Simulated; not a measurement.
**GaP: a vibration from a frozen displacement**

Level of theory: DFT PBE, scalar-relativistic, plane waves, PAW. Settings: plane waves to 420 eV, k-mesh 8×8×8 (Γ-centred), Gaussian smearing 0.05 eV. No spin polarisation. Energies are free energies at this smearing, counted from the undisturbed cell; pressure is positive in compression.

The undisturbed cell (relaxed at this level):

```
Ga P
1.0
     0.00000    2.75254    2.75254
     2.75254    0.00000    2.75254
     2.75254    2.75254    0.00000
Ga P
1 1
Direct
  0.00000 0.00000 0.00000
  0.75000 0.75000 0.75000
```

Every Ga atom is moved by x along the Cartesian unit vector (0.707, -0.707, 0.000); the cell and all other atoms stay fixed. The cell's volume is 41.71 Å³; the moved atoms weigh 69.723 u together and the others 30.974 u. Some rows repeat others by symmetry and weren't run.

| x (Å) | ΔE (meV/cell) | total force on the moved atoms along the move (eV/Å) | pressure (GPa) |
| --- | --- | --- | --- |
| -0.1000 | 47.00 | 0.9420 | 0.3639 |
| -0.0875 | 35.97 | 0.8234 | 0.2881 |
| -0.0750 | 26.41 | 0.7053 | 0.2225 |
| -0.0625 | 18.34 | 0.5873 | 0.1672 |
| -0.0500 | 11.73 | 0.4695 | 0.1219 |
| -0.0375 | 6.60 | 0.3520 | 0.0868 |
| -0.0250 | 2.93 | 0.2346 | 0.0617 |
| -0.0125 | 0.73 | 0.1172 | 0.0466 |
| 0.0000 | 0.00 | 0.0000 | 0.0416 |
| 0.0125 | 0.73 | -0.1172 | 0.0466 |
| 0.0250 | 2.93 | -0.2346 | 0.0617 |
| 0.0375 | 6.60 | -0.3520 | 0.0868 |
| 0.0500 | 11.73 | -0.4695 | 0.1219 |
| 0.0625 | 18.34 | -0.5873 | 0.1672 |
| 0.0750 | 26.41 | -0.7053 | 0.2225 |
| 0.0875 | 35.97 | -0.8234 | 0.2881 |
| 0.1000 | 47.00 | -0.9420 | 0.3639 |

Task: What frequency belongs to this motion?

Result: The force constant is k = −dF/dx = 9.379 eV/Å², from the parabola through x = -0.0125, 0 and 0.0125. In every cell the moved atoms swing against the rest, so the mass is μ = m₁m₂/(m₁ + m₂) = 21.446 u, and ν̃ = 521.5 cm⁻¹ × √(|k|/μ) = 345 cm⁻¹. To first order in x, and within 1 %, the force on every atom lies along the move and, within each of the two groups, in proportion to the atom's mass, so this is itself a mode at the zone centre of this cell, taken without macroscopic field (the transverse frequency in a polar insulator).

Task: How far does the harmonic law reach?

Result: At x = -0.100 Å, kx²/2 = 46.90 meV against the computed 47.00 meV (+0.2 %): the well is still close to harmonic there.

Task: The pressure changes with x². What does that say about the frequency under compression?

Result: With E = k(V)x²/2, k ∝ V^(−2γ) and x scaling with the cell as V^(1/3), P − P0 = −∂E/∂V = (2γ − 2/3) ΔE/V. At x = 0.0250 Å, V(P − P0) = 41.71 × 0.02007 / 160.2 eV = 5.22 meV and ΔE = 2.93 meV, so γ = 1/3 + V(P − P0)/(2ΔE) = 1.22. This is the Grüneisen parameter of the motion under uniform scaling of the cell: shrinking the cell evenly by 1 % in volume raises the frequency by about 1.22 %.

The computed 345 cm⁻¹ belongs to the transverse optical mode of zinc-blende GaP, in which the two sublattices move against each other and the lighter phosphorus carries most of the amplitude. The restoring force comes mainly from stretching and bending the directional, partly ionic sp³ bonds. The frequency lies somewhat below the measured one, probably because PBE overestimates the lattice constant and so softens the bonds. The positive Grüneisen parameter fits this picture, since shorter bonds have a steeper restoring force and the mode hardens under compression.

The near-perfect parabola says less about anharmonicity in general. Along this direction, symmetry makes the energy even in x, so a cubic term can't appear, and the small excess over the harmonic energy reflects only quartic and higher terms. The zinc-blende lattice, lacking inversion, does allow a cubic term that couples displacements along all three cube axes. The scan therefore doesn't show that phonon-phonon scattering, and with it the mode's linewidth or thermal shift, is weak.

Time and hardware: 9 of the runs behind this (PBE single point; inputs of 2 atoms) needed 2.5 to 15 s of wall time each (median 11 s), on one thread of Intel Xeon Platinum 8259CL (Skylake/Cascade Lake). Launch command: `dft run input.yaml --threads 1 --pin off --max-ram 2560MiB --backend cpu --events-out ev --progress --plain --runs-dir out`. The hosts were shared, so the times are rough. The program was a development build.
